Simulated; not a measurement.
C: do energies and stresses tell the same story?

Computed with an electronic-structure code, DFT PBE, scalar-relativistic, plane waves, PAW.

Plane waves to 420 eV, a k mesh through Γ of 12×12×4 on the computed 8-atom cell and Gaussian smearing (0.02 eV); no spin polarisation.

Relaxed cell: P6_3/mmc, a = 2.518 Å, b = 2.518 Å, c = 8.305 Å, α = 90.00°, β = 90.00°, γ = 120.00°, 8 atoms in the primitive cell.

Energies at zero smearing and pressures from the stress tensor, at volumes with shape and atoms relaxed:
```
V (Å³/atom) E − E(first) (meV/atom) P (GPa)
      5.016                     0.00    70.03
      5.187                   -63.05    48.62
      5.358                  -104.81    30.07
      5.529                  -128.09    13.98
      5.700                  -135.37     0.01
      5.871                  -128.75   -12.12
      6.042                  -110.11   -22.64
      6.270                   -69.12   -34.55
```

Q: Check P = −dE/dV between neighbouring volumes, and get the bulk modulus from the pressures alone.

A: With 1 eV/Å³ = 160.2 GPa:
```json
{"middle V (Å³/atom)": "5.102", "−ΔE/ΔV (GPa)": "59.070", "mean P (GPa)": "59.321"}
{"middle V (Å³/atom)": "5.273", "−ΔE/ΔV (GPa)": "39.128", "mean P (GPa)": "39.342"}
{"middle V (Å³/atom)": "5.444", "−ΔE/ΔV (GPa)": "21.813", "mean P (GPa)": "22.021"}
{"middle V (Å³/atom)": "5.615", "−ΔE/ΔV (GPa)": "6.824", "mean P (GPa)": "6.992"}
{"middle V (Å³/atom)": "5.786", "−ΔE/ΔV (GPa)": "-6.206", "mean P (GPa)": "-6.056"}
{"middle V (Å³/atom)": "5.957", "−ΔE/ΔV (GPa)": "-17.462", "mean P (GPa)": "-17.381"}
{"middle V (Å³/atom)": "6.156", "−ΔE/ΔV (GPa)": "-28.807", "mean P (GPa)": "-28.595"}
```

The two differ by 0.25 GPa at most. The mean of two end pressures misses the average over a step by about ΔV² P″/12, up to 0.25 GPa here; with that taken off 0.04 GPa remains, from the finite cutoff, the mesh or the relaxation's tolerance. Around V = 5.700 Å³/atom, the two neighbours give B = −V ΔP/ΔV = 5.700 × 26.10 / 0.342 = 434.9 GPa, against B0 = 433.0 GPa from the Birch–Murnaghan fit of the energies.

Wall times with 8 atoms in the input, where recorded: PBE fixed-volume relaxation (7 runs), 2.4 to 2.9 s each on 2 threads of AMD EPYC 9R45 (Zen 5); PBE cell relaxation, 12 s on 4 threads of Arm Neoverse N1; PBE single point, 30 s on 2 threads of AMD EPYC 9R45 (Zen 5). Launch command of the longest: `dft run input.yaml --threads 2 --pin off --max-ram 5120MiB --backend cpu --events-out ev --progress --plain --runs-dir out`. This isn't a like-for-like benchmark. The hosts were shared with other jobs. The program was a development build.
